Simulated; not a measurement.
Runs of the program on Y. It takes space group Fm-3m (No. 225, cubic). The conventional cell has a = 5.104 Å, b = 5.104 Å, c = 5.104 Å, α = 90.00°, β = 90.00°, γ = 90.00°. Y (site symmetry m-3m) has 12 Y at 3.61 Å as nearest neighbours. This isn't the form of Y at room conditions, which is hcp.

```csv
task,level,U,cell,cutoff (eV),gap on the mesh (eV),pressure (GPa),relaxed volume (Å³/atom)
single point,LDA+U,Y d U = 4 eV,as given,129,none,2.4,-
single point,LDA+U,Y d U = 5 eV,as given,129,none,4.4,-
relaxation of cell and atoms,RPBE,-,relaxed,-,-,0.0,(c)
single point,LDA+U,Y d U = 2 eV,as given,129,none,-1.6,-
single point,LDA+U,Y d U = 6 eV,as given,129,none,6.6,-
relaxation of cell and atoms,RPBE+D4,-,relaxed,-,-,0.0,32.28
single point,LDA,-,as given,129,none,(b),-
relaxation of cell and atoms,RPBE+D3(BJ),-,relaxed,-,-,0.0,21.89
single point,LDA+U,Y d U = 3 eV,as given,129,none,(a),-
single point,LDA+U,Y d U = 8 eV,as given,129,none,13.1,-
```

Alike in all rows: potentials or basis all-electron LAPW, scalar-relativistic; no spin polarisation; k mesh 9 × 9 × 9; smearing fermi-dirac 0.05 eV; basis error allowed 0.001 eV/atom.

Estimate the missing entries.

(a) 0.4; (b) -4.4; (c) 33.85.

Caveats: U is the effective U less J, on atomic orbitals that reach past the spheres (some runs); U without spin polarisation on a metal has little footing (some runs); the U is typed as a test and isn't derived for this compound (some runs); the volume moved by over 15 % (some runs).

A k mesh can miss the band edges, and the runs leave out spin-orbit coupling on Y.

A gap of «none» marks a metal or a gap under the smearing width.

Runs at the PBE level aren't shown here.

Wall time of the runs: LDA single point, 1.7 s; LDA+U single point (6 runs), 2.3 to 9.3 s each; RPBE cell relaxation, 3.7 s; RPBE+D4 cell relaxation, 4 s; RPBE+D3(BJ) cell relaxation, 7.2 s. They ran on one thread of Arm Neoverse V2. Launch command: `dft run input.yaml --threads 1 --pin off --max-ram 3072MiB --backend cpu --events-out ev --progress --plain --runs-dir out`. Each time covers all that its run computed. The hosts were shared, and the program was a development build.
